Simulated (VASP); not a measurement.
# FeO (R-3m) in VASP: single point with PBEsol+U

Aim: the single point of FeO with PBEsol+U.

Program: VASP 6.6.1. These are calculated values, not measurements. Logs are shortened: lines on timing, memory, paths and dates and some standing lists are left out, and cuts for length are marked.

## (1) The crystal as given

Symmetry: R-3m, No. 166, trigonal system. The conventional cell has a = 3.035 Å, b = 3.035 Å, c = 7.547 Å, α = 90.00°, β = 90.00°, γ = 120.00°. Fe (site symmetry -3m) has 6 O at 2.16 Å as nearest neighbours. O (site symmetry -3m) has 6 Fe at 2.16 Å as nearest neighbours.

## (2) Single point, PBEsol+U

INCAR

```
SYSTEM = FeO
ALGO = Normal ; EDIFF = 1E-6
ENCUT = 450 ; GGA = PS
ISIF = 2 ; ISMEAR = 0
LASPH = .TRUE. ; LCHARG = .FALSE.
LDAU = .TRUE. ; LDAUJ = 0 0
LDAUL = 2 -1 ; LDAUPRINT = 1
LDAUTYPE = 2 ; LDAUU = 4 0
LMAXMIX = 4 ; LORBIT = 11
LREAL = .FALSE. ; LWAVE = .FALSE.
NBANDS = 22 ; NELM = 150
PREC = Accurate ; SIGMA = 0.05
```

KPOINTS

```
k-points
0
G
  9 9 9
  0 0 0
```

POSCAR

```
FeO
1.0
    1.5176821100     -0.8762341700      5.0315891600
   -1.5176821100     -0.8762341700      5.0315891600
    0.0000000000     -3.5049367000      5.0315891600
Fe O
2 2
Direct
    0.0000000000      0.0000000000      0.0000000000
    0.0000000000      0.0000000000      0.5000000000
    0.5000000000      0.5000000000      0.7500000000
    0.5000000000      0.5000000000      0.2500000000
```

Potentials or basis: VASP PAW PBE potentials, release 64 (Fe, O).

On the command line:

```sh
$ cat potpaw_PBE.64/Fe/POTCAR potpaw_PBE.64/O/POTCAR > POTCAR
$ mpirun -np 1 vasp_std > vasp.out
```

OUTCAR:

```text
SYSTEM = FeO
   EDIFF = 1E-6
   ENCUT = 450
   GGA = PS
   ISIF = 2
   ISMEAR = 0
   LASPH = .TRUE.
   LORBIT = 11
   LREAL = .FALSE.
   NELM = 150
   PREC = Accurate

 ion  position               nearest neighbor table
   1  0.000  0.000  0.000-   3 2.16   4 2.16   3 2.16   4 2.16   4 2.16   3 2.16   2 3.07   2 3.07
                             2 3.07   2 3.07   2 3.07   2 3.07
   2  0.000  0.000  0.500-   3 2.16   4 2.16   3 2.16   4 2.16   3 2.16   4 2.16   1 3.07   1 3.07
                             1 3.07   1 3.07   1 3.07   1 3.07
   3  0.500  0.500  0.750-   1 2.16   2 2.16   1 2.16   2 2.16   1 2.16   2 2.16
   4  0.500  0.500  0.250-   1 2.16   2 2.16   1 2.16   2 2.16   2 2.16   1 2.16

  LATTYP: Found a trigonal (rhomboedric) cell.
 ALAT       =     5.3280423072
 COS(alpha) =     0.8377232513

  Lattice vectors:

 A1 = (  -0.0000000000,   1.7524683600,   5.0315891600)
 A2 = (  -1.5176821100,  -0.8762341700,   5.0315891600)
 A3 = (   1.5176821100,  -0.8762341700,   5.0315891600)

Analysis of symmetry for initial positions (statically):
=====================================================================
 Subroutine PRICEL returns following result:

  LATTYP: Found a trigonal (rhomboedric) cell.
 ALAT       =     3.0660019070
 COS(alpha) =     0.5099427872

  Lattice vectors:

 A1 = (  -1.5176821100,   0.8762341800,   2.5157945800)
 A2 = (   0.0000000000,  -1.7524683500,   2.5157945800)
 A3 = (   1.5176821100,   0.8762341800,   2.5157945800)

   2 primitive cells build up your supercell.

 Routine SETGRP: Setting up the symmetry group for a
 trigonal (rhombohedral) supercell.

 Subroutine GETGRP returns: Found 12 space group operations
 (whereof 12 operations were pure point group operations)
 out of a pool of 12 trial point group operations.

The static configuration has the point symmetry D_3d.

Analysis of symmetry for dynamics (positions and initial velocities):
=====================================================================
 Subroutine PRICEL returns following result:

  LATTYP: Found a trigonal (rhomboedric) cell.
 ALAT       =     3.0660019070
 COS(alpha) =     0.5099427872

  Lattice vectors:

 A1 = (  -1.5176821100,   0.8762341800,   2.5157945800)
 A2 = (   0.0000000000,  -1.7524683500,   2.5157945800)
 A3 = (   1.5176821100,   0.8762341800,   2.5157945800)

   2 primitive cells build up your supercell.

 Routine SETGRP: Setting up the symmetry group for a
 trigonal (rhombohedral) supercell.

 Subroutine GETGRP returns: Found 12 space group operations
 (whereof 12 operations were pure point group operations)
 out of a pool of 12 trial point group operations.

The dynamic configuration has the point symmetry D_3d.

 Subroutine INISYM returns: Found 12 space group operations
 (whereof 12 operations are pure point group operations),
 and found     2 'primitive' translations

----------------------------------------------------------------------------------------

                                     Primitive cell

  volume of cell :      20.0737

  direct lattice vectors                    reciprocal lattice vectors
    -1.517682110  0.876234180  2.515794580    -0.329449755  0.190207905  0.132496244
[... 127 lines left out ...]
   NGX = 19   NGY = 19   NGZ = 21

atom =   1  type =  1  l = 2

 onsite density matrix

spin component  1

  0.6878 -0.0000 -0.0000  0.3852  0.0000
 -0.0000  0.4086  0.0000 -0.0000  0.3852
 -0.0000  0.0000  0.9582  0.0000  0.0000
  0.3852 -0.0000  0.0000  0.4086 -0.0000
  0.0000  0.3852  0.0000 -0.0000  0.6878

spin component  2

  0.6878 -0.0000 -0.0000  0.3852  0.0000
 -0.0000  0.4086  0.0000 -0.0000  0.3852
 -0.0000  0.0000  0.9582  0.0000  0.0000
  0.3852 -0.0000  0.0000  0.4086 -0.0000
  0.0000  0.3852  0.0000 -0.0000  0.6878

 occupancies and eigenvectors

  o =  0.1384  v =  0.5741 -0.0000  0.0000 -0.8188  0.0000  0.0000  0.0000  0.0000  0.0000  0.0000      0.0000  0.0000  0.0000  0.0000  0.0000  0.0000  0.0000  0.0000  0.0000  0.0000
  o =  0.1384  v =  0.0000  0.0000  0.0000  0.0000  0.0000  0.5741 -0.0000  0.0000 -0.8188  0.0000      0.0000  0.0000  0.0000  0.0000  0.0000  0.0000  0.0000  0.0000  0.0000  0.0000
  o =  0.1384  v =  0.0000  0.8188 -0.0000 -0.0000 -0.5741  0.0000  0.0000  0.0000  0.0000  0.0000      0.0000  0.0000  0.0000  0.0000  0.0000  0.0000  0.0000  0.0000  0.0000  0.0000
  o =  0.1384  v =  0.0000  0.0000  0.0000  0.0000  0.0000  0.0000  0.8188 -0.0000 -0.0000 -0.5741      0.0000  0.0000  0.0000  0.0000  0.0000  0.0000  0.0000  0.0000  0.0000  0.0000
  o =  0.9580  v =  0.0000  0.0000  0.0000  0.0000  0.0000 -0.0000 -0.5741  0.0000 -0.0000 -0.8188      0.0000  0.0000  0.0000  0.0000  0.0000  0.0000  0.0000  0.0000  0.0000  0.0000
  o =  0.9580  v = -0.0000 -0.5741  0.0000 -0.0000 -0.8188  0.0000  0.0000  0.0000  0.0000  0.0000      0.0000  0.0000  0.0000  0.0000  0.0000  0.0000  0.0000  0.0000  0.0000  0.0000
  o =  0.9580  v =  0.8188 -0.0000  0.0000  0.5741 -0.0000  0.0000  0.0000  0.0000  0.0000  0.0000      0.0000  0.0000  0.0000  0.0000  0.0000  0.0000  0.0000  0.0000  0.0000  0.0000
  o =  0.9580  v =  0.0000  0.0000  0.0000  0.0000  0.0000  0.8188 -0.0000  0.0000  0.5741 -0.0000      0.0000  0.0000  0.0000  0.0000  0.0000  0.0000  0.0000  0.0000  0.0000  0.0000
  o =  0.9582  v =  0.0000  0.0000  0.0000  0.0000  0.0000  0.0000 -0.0000 -1.0000  0.0000 -0.0000      0.0000  0.0000  0.0000  0.0000  0.0000  0.0000  0.0000  0.0000  0.0000  0.0000
  o =  0.9582  v =  0.0000 -0.0000 -1.0000  0.0000 -0.0000  0.0000  0.0000  0.0000  0.0000  0.0000      0.0000  0.0000  0.0000  0.0000  0.0000  0.0000  0.0000  0.0000  0.0000  0.0000

atom =   2  type =  1  l = 2

 onsite density matrix

spin component  1

  0.6878 -0.0000 -0.0000  0.3852 -0.0000
 -0.0000  0.4086  0.0000 -0.0000  0.3852
 -0.0000  0.0000  0.9582  0.0000  0.0000
  0.3852 -0.0000  0.0000  0.4086 -0.0000
 -0.0000  0.3852  0.0000 -0.0000  0.6878

spin component  2

  0.6878 -0.0000 -0.0000  0.3852 -0.0000
 -0.0000  0.4086  0.0000 -0.0000  0.3852
 -0.0000  0.0000  0.9582  0.0000  0.0000
  0.3852 -0.0000  0.0000  0.4086 -0.0000
 -0.0000  0.3852  0.0000 -0.0000  0.6878

 occupancies and eigenvectors

  o =  0.1384  v =  0.5741 -0.0000  0.0000 -0.8188  0.0000  0.0000  0.0000  0.0000  0.0000  0.0000      0.0000  0.0000  0.0000  0.0000  0.0000  0.0000  0.0000  0.0000  0.0000  0.0000
  o =  0.1384  v =  0.0000  0.0000  0.0000  0.0000  0.0000  0.5741 -0.0000  0.0000 -0.8188  0.0000      0.0000  0.0000  0.0000  0.0000  0.0000  0.0000  0.0000  0.0000  0.0000  0.0000
  o =  0.1384  v =  0.0000  0.8188 -0.0000 -0.0000 -0.5741  0.0000  0.0000  0.0000  0.0000  0.0000      0.0000  0.0000  0.0000  0.0000  0.0000  0.0000  0.0000  0.0000  0.0000  0.0000
  o =  0.1384  v =  0.0000  0.0000  0.0000  0.0000  0.0000  0.0000  0.8188 -0.0000 -0.0000 -0.5741      0.0000  0.0000  0.0000  0.0000  0.0000  0.0000  0.0000  0.0000  0.0000  0.0000
  o =  0.9580  v =  0.0000  0.0000  0.0000  0.0000  0.0000 -0.0000 -0.5741  0.0000 -0.0000 -0.8188      0.0000  0.0000  0.0000  0.0000  0.0000  0.0000  0.0000  0.0000  0.0000  0.0000
  o =  0.9580  v = -0.0000 -0.5741  0.0000 -0.0000 -0.8188  0.0000  0.0000  0.0000  0.0000  0.0000      0.0000  0.0000  0.0000  0.0000  0.0000  0.0000  0.0000  0.0000  0.0000  0.0000
  o =  0.9580  v =  0.8188 -0.0000  0.0000  0.5741 -0.0000  0.0000  0.0000  0.0000  0.0000  0.0000      0.0000  0.0000  0.0000  0.0000  0.0000  0.0000  0.0000  0.0000  0.0000  0.0000
  o =  0.9580  v =  0.0000  0.0000  0.0000  0.0000  0.0000  0.8188 -0.0000  0.0000  0.5741 -0.0000      0.0000  0.0000  0.0000  0.0000  0.0000  0.0000  0.0000  0.0000  0.0000  0.0000
  o =  0.9582  v =  0.0000  0.0000  0.0000  0.0000  0.0000  0.0000 -0.0000 -1.0000  0.0000 -0.0000      0.0000  0.0000  0.0000  0.0000  0.0000  0.0000  0.0000  0.0000  0.0000  0.0000
  o =  0.9582  v =  0.0000 -0.0000 -1.0000  0.0000 -0.0000  0.0000  0.0000  0.0000  0.0000  0.0000      0.0000  0.0000  0.0000  0.0000  0.0000  0.0000  0.0000  0.0000  0.0000  0.0000

 number of electron      27.9999995 magnetization

 Free energy of the ion-electron system (eV)
  ---------------------------------------------------
  ext. energy  EPLUGINS =         0.00000000
  ---------------------------------------------------
  free energy    TOTEN  =       -24.68260842 eV

  energy without entropy =      -24.68260842  energy(sigma->0) =      -24.68260842

 E-fermi :   3.9692     XC(G=0): -12.4016

 val. band max:        3.6814153222   @ k =   0.4444   0.4444   0.0000
 cond. band min:       5.5954287285   @ k =   0.0000   0.0000   0.0000
 fundamental gap:      1.9140134062
 Fermi energy:         3.9691676831

 k-point     1 :       0.0000    0.0000    0.0000
  band No.  band energies     occupation
      1     -14.7712      2.00000
      2     -13.6616      2.00000
      3      -2.8419      2.00000
      4       0.2345      2.00000
      5       0.2345      2.00000
      6       1.9546      2.00000
[... 589 lines left out ...]
     21      14.6941      0.00000
     22      14.8742      0.00000

 [... further k-points ...]

------------------------ aborting loop because EDIFF is reached ----------------------------------------

  FORCE on cell =-STRESS in cart. coord.  units (eV):
  Direction    XX          YY          ZZ          XY          YZ          ZX
  --------------------------------------------------------------------------------------
  -------------------------------------------------------------------------------------
  Total       -7.0166454     -7.0166454     -7.6137972      0.0000000     -0.0000000     -0.0000000
  in kB     -280.0158944   -280.0158956   -303.8466567      0.0000000     -0.0000004     -0.0000000
  external PRESSURE =    -287.9594822 kB  Pullay stress =       0.0000000 kB

 VOLUME and BASIS-vectors are now :
 -----------------------------------------------------------------------------
  energy-cutoff  :      450.00
  volume of cell :       40.15
      direct lattice vectors                 reciprocal lattice vectors
     1.517682110 -0.876234170  5.031589160     0.329449755  0.190207905  0.132496244
    -1.517682110 -0.876234170  5.031589160    -0.329449755  0.190207905  0.132496244
     0.000000000 -3.504936700  5.031589160     0.000000000 -0.380415809 -0.066248122

 POSITION                                       TOTAL-FORCE (eV/Angst)
 -----------------------------------------------------------------------------------
      0.00000      0.00000      0.00000        -0.000000     -0.000000      0.000000
      0.00000     -1.75247      2.51579         0.000000     -0.000000      0.000000
      0.00000     -3.50494      8.80528         0.000000     -0.000000      0.000000
      0.00000     -1.75247      6.28949        -0.000000      0.000000     -0.000000
 -----------------------------------------------------------------------------------
    total drift:                               -0.000000     -0.000000      0.000000

  FREE ENERGIE OF THE ION-ELECTRON SYSTEM (eV)
  ---------------------------------------------------
  free  energy   TOTEN  =       -24.6826084209 eV

  energy  without entropy=      -24.6826084209  energy(sigma->0) =      -24.68260842

 total charge

# of ion       s       p       d       tot
------------------------------------------
    1        0.267   0.331   6.277   6.874
    2        0.267   0.331   6.277   6.874
    3        1.544   3.412   0.000   4.956
    4        1.544   3.412   0.000   4.956
--------------------------------------------------
tot          3.622   7.486  12.553  23.661
```

Run time: 3.4 min. Hardware: 1 thread of Intel Xeon Platinum 8488C (Sapphire Rapids), shared host; peak memory 0.25 GiB.

Results:

```yaml
Free_energy: -24.6826 eV
Band_gap_on_the_k_mesh: 1.91 eV
Valence_electrons_inside_the_program's_atomic_spheres: Fe 6.87; O 4.96
```

Levels at points of the mesh, in eV from the valence-band top:
| k point | band 10 | band 11 | band 12 | band 13 | band 14 | band 15 | band 16 | band 17 | band 18 | band 19 |
| --- | --- | --- | --- | --- | --- | --- | --- | --- | --- | --- |
| (0.00, 0.00, 0.00) | -1.42 | -1.42 | -0.38 | -0.38 | -0.03 | 1.91 | 1.91 | 2.68 | 4.24 | 4.24 |

Eigenvalues of the final occupation matrices:
```
    site  spin  trace               eigenvalues
site 1 d     1   3.15  0.14 0.14 0.96 0.96 0.96
site 1 d     2   3.15  0.14 0.14 0.96 0.96 0.96
site 2 d     1   3.15  0.14 0.14 0.96 0.96 0.96
site 2 d     2   3.15  0.14 0.14 0.96 0.96 0.96
```

Caveat: the cutoff is under 1.25 times the usual one of these potentials, so pressure, stress and relaxed cells hold a basis-set (Pulay) error; the pressure on the cell as given is tens of GPa; the PAW data sets were made with another functional, which shifts forces and pressure a little; an odd mesh through Γ misses points on the zone boundary, where band edges often lie.
